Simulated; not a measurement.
**V: the effect of fixed moment**

V:

```
CELL_PARAMETERS angstrom
-1.37772 1.64119 1.64793
1.50498 -1.49126 1.62526
1.27255 1.38609 -1.49800
ATOMIC_POSITIONS crystal
V 0.00000 0.00000 0.00000
```

The cell isn't the ideal one: cell sheared at random, sigma 0.1, atoms nudged by 0.01 Å.

Alike in all runs:

```yaml
Program: an electronic-structure code
Task: single point
Functional: PBE
Potentials_or_basis: built-in PAW
Cutoff: "420 eV (not typed: the program's choice for these potentials)"
k_mesh: 9 × 10 × 11
Occupations: fermi-dirac, width 0.05 eV
```

```tsv
fixed moment	spin	starting moments	energy over the lowest run (meV/atom)	pressure (GPa)
0	collinear spin, program default start	-	0.0	-1.2
0.5	collinear spin, ferromagnetic start	[0.5] μB	35.3	-0.1
1	collinear spin, ferromagnetic start	[1.0] μB	194.4	4.1
1.5	collinear spin, ferromagnetic start	[1.5] μB	475.9	10.9
2	collinear spin, ferromagnetic start	[2.0] μB	?	?
2.5	collinear spin, ferromagnetic start	[2.5] μB	1262.4	30.3
3	collinear spin, ferromagnetic start	[3.0] μB	1793.6	42.5
4	collinear spin, ferromagnetic start	[4.0] μB	3251.9	70.4
```

What does the run with fixed moment 2 give?

Energy over the lowest run 829.7 meV/atom; pressure 19.8 GPa.

Worked out: A parabola through the other rows of the energy over the lowest run, of slope 811 meV/atom per unit of fixed moment there, gives 804.2 meV/atom, against the run's 829.7. A parabola through the other rows of the pressure, of slope 18.3 GPa per unit of fixed moment there, gives 19.6 GPa, against the run's 19.8.

Caveats: the total moment is fixed, so each spin has its own Fermi level; the thresholds are loose for stress; the pressure on the cell as given is tens of GPa (some runs).

Timing: 8 timed runs behind this (PBE single point) needed 5.2 to 9.2 s of wall time each (median 7.1 s), on 2 threads of Arm Neoverse V1. Launch command: `dft run input.yaml --threads 2 --pin off --max-ram 5632MiB --backend cpu --events-out ev --progress --plain --runs-dir out`. The hosts were shared, and the program was a development build.
